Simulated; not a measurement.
The system is La2Bi.

```
Bi La
1.0
    -2.35004    2.35004    9.37393
     2.35004   -2.35004    9.37393
     2.35004    2.35004   -9.37393
Bi La
2 4
Direct
  0.13690 0.13690 0.00000
  0.86310 0.86310 0.00000
  0.31924 0.31924 0.00000
  0.68076 0.68076 0.00000
  0.50000 0.00000 0.50000
  0.00000 0.50000 0.50000
```

The cell comes from a database or a generator and needn't be the stable form of this composition.

- Program: an electronic-structure code
- Task: single point
- Functional: PBE
- Potentials or basis: built-in PAW
- Cutoff: 420 eV (not typed: the program's choice for these potentials)
- k mesh: 8 × 8 × 8
- Occupations: fermi-dirac, width 0.05 eV
- Spin: no spin polarisation

On this cell: pressure -0.1 GPa; largest force 0.098 eV/Å; band gap on the k mesh none (metal or under the smearing width).

The same run follows on a disturbed copy (atoms moved at random, drawn with an rms of 0.05 Å):

```
Bi La
1.0
    -2.35004    2.35004    9.37393
     2.35004   -2.35004    9.37393
     2.35004    2.35004   -9.37393
Bi La
2 4
Direct
  0.13524 0.13103 0.99499
  0.85928 0.86656 0.00023
  0.32657 0.32416 0.00745
  0.69707 0.68524 0.02026
  0.50245 0.99475 0.49767
  0.99666 0.50205 0.50223
```

Question: What changes?

Answer: The energy (extrapolated to zero smearing) moves by +4.0 meV/atom; pressure 0.0 GPa; largest force 0.344 eV/Å; band gap on the k mesh none (metal or under the smearing width).

Forces on the atoms (eV/Å):
```
Bi   0.147  0.221  0.219
Bi  -0.035  0.144 -0.098
La   0.014 -0.102 -0.125
La  -0.128 -0.275 -0.101
La   0.074 -0.031  0.027
La  -0.073  0.042  0.079
```

Stress tensor (GPa, compression positive):
```
 0.22  0.04  0.03
 0.04  0.20 -0.09
 0.03 -0.09 -0.51
```

Caveats: spin-orbit coupling is left out, which moves the levels of the heavy elements.

Run times: of two timed runs behind this (PBE single point; inputs of 6 atoms), the shorter took 23 s of wall time and the longer 2.5 min, on 2 threads of Arm Neoverse V1. Launch command: `dft run input.yaml --threads 2 --pin off --max-ram 5120MiB --backend cpu --events-out ev --progress --plain --runs-dir out`. The hosts were shared, so the times are rough. The program was a development build.
